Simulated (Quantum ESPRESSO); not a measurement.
The system is CaC2.

```
Ca C
1.0
    -1.93430    1.93430    3.20211
     1.93430   -1.93430    3.20211
     1.93430    1.93430   -3.20211
Ca C
1 2
Direct
  0.00000 0.00000 0.00000
  0.40211 0.40211 0.00000
  0.59789 0.59789 0.00000
```

The cell comes from a database or a generator and needn't be the stable form of this composition.

Base run:

| Property | Result |
| --- | --- |
| Program | Quantum ESPRESSO 7.5 |
| Functional | LDA |
| Potentials or basis | GBRV 1.5 LDA |
| Cutoff | 612 eV |
| Density cutoff | 4898 eV |
| k mesh | 10 × 10 × 10 |
| Occupations | fermi-dirac, width 0.05 eV |
| Spin | no spin polarisation |

Its results: band gap on the k mesh 1.19 eV, indirect (least direct gap 2.25 eV); pressure -4.3 GPa; largest force 0.251 eV/Å.

The run is repeated on the same cell with these changes: functional from LDA to PBEsol; potentials or basis from GBRV 1.5 LDA to GBRV 1.5 PBEsol. What comes out?

Band gap on the k mesh 1.20 eV, indirect (least direct gap 2.26 eV); pressure -1.1 GPa; largest force 0.862 eV/Å.

Wall-clock times with 3 atoms in the input: LDA band structure, 16 s; PBEsol band structure, 16 s. They ran on 2 MPI ranks of AMD EPYC 9R45 (Zen 5). The times give a sense of scale, and aren't a controlled comparison. The hosts were shared with other jobs.
